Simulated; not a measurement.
A calculation with the unnamed code. Plane-wave DFT: natural occupations of the f shells on orthogonalised atomic orbitals at the end of the run, rising, by spin; atoms or cell relaxed as the task says.

```
cell
1.0
     6.6200   -6.6200   -6.6200
    -6.6200   -6.6200    6.6200
    -6.6200    6.6200   -6.6200
Ce Cd Te
1 15 16
Direct
  0.7500 0.0000 0.2500
  0.7500 0.2500 0.0000
  0.7500 0.5000 0.7500
  0.5000 0.0000 0.5000
  0.7500 0.7500 0.5000
  0.5000 0.2500 0.2500
  0.5000 0.5000 0.0000
  0.2500 0.0000 0.7500
  0.5000 0.7500 0.7500
  0.2500 0.2500 0.5000
  0.2500 0.5000 0.2500
  0.0000 0.0000 0.0000
  0.2500 0.7500 0.0000
  0.0000 0.2500 0.7500
  0.0000 0.5000 0.5000
  0.0000 0.7500 0.2500
  0.5000 0.7500 0.0000
  0.5000 0.0000 0.7500
  0.5000 0.2500 0.5000
  0.2500 0.7500 0.2500
  0.5000 0.5000 0.2500
  0.2500 0.0000 0.0000
  0.2500 0.2500 0.7500
  0.0000 0.7500 0.5000
  0.2500 0.5000 0.5000
  0.0000 0.0000 0.2500
  0.0000 0.2500 0.0000
  0.7500 0.7500 0.7500
  0.0000 0.5000 0.7500
  0.7500 0.0000 0.5000
  0.7500 0.2500 0.2500
  0.7500 0.5000 0.0000
```

Starting moments (μB): Ce 1; others 0.

cell charge: 0 e
spin: collinear
scf start: searched state
lower state search: off
functional: PBE
wave cutoff: 420 eV
k mesh: 2, 2, 2
k shift: 0.5, 0.5, 0.5 mesh steps
gaussian smearing: 0.02 eV
task: relax atoms

```tsv
hubbard element	hubbard shell	hubbard u eff (eV)
Ce	f	5
```

Results:

| shell atom | shell element | shell spin | shell occupation 1 (e) | shell occupation 2 (e) | shell occupation 3 (e) | shell occupation 4 (e) | shell occupation 5 (e) | shell occupation 6 (e) | shell occupation 7 (e) |
| --- | --- | --- | --- | --- | --- | --- | --- | --- | --- |
| 1 | Ce | up | 0 | 0 | 0 | 0.01 | 0.01 | 0.01 | 1 |
| 1 | Ce | down | 0 | 0 | 0 | 0 | 0 | 0 | 0.01 |

Caveats: a carrier lies in a band of the host or at its edge, so the energy may hold band filling; bands were filled unevenly over the k points at some point of the run; open f or d shells may hold a state above the lowest; the supercell is small; a known weakness of the program can leave open 4f or 5f shells on a higher state.

Run times: 5 timed runs behind this took 7.9 s to 9.8 min of wall time each (median 47 s), on 8 threads of Intel Xeon at 2.5 GHz (Skylake/Cascade Lake). Of these: PBE cell relaxation (2 atoms), 14 s; PBE single point (32 atoms), 47 s; PBE phonon run, 65 s; PBE+U relaxation (32 atoms), 9.8 min. Launch command: `dft run input.yaml --threads 8 --pin off --max-ram 14336MiB --backend cpu --events-out ev --progress --plain --runs-dir out`. Each time covers all that its run computed. The machines were shared, and the program was a development build.
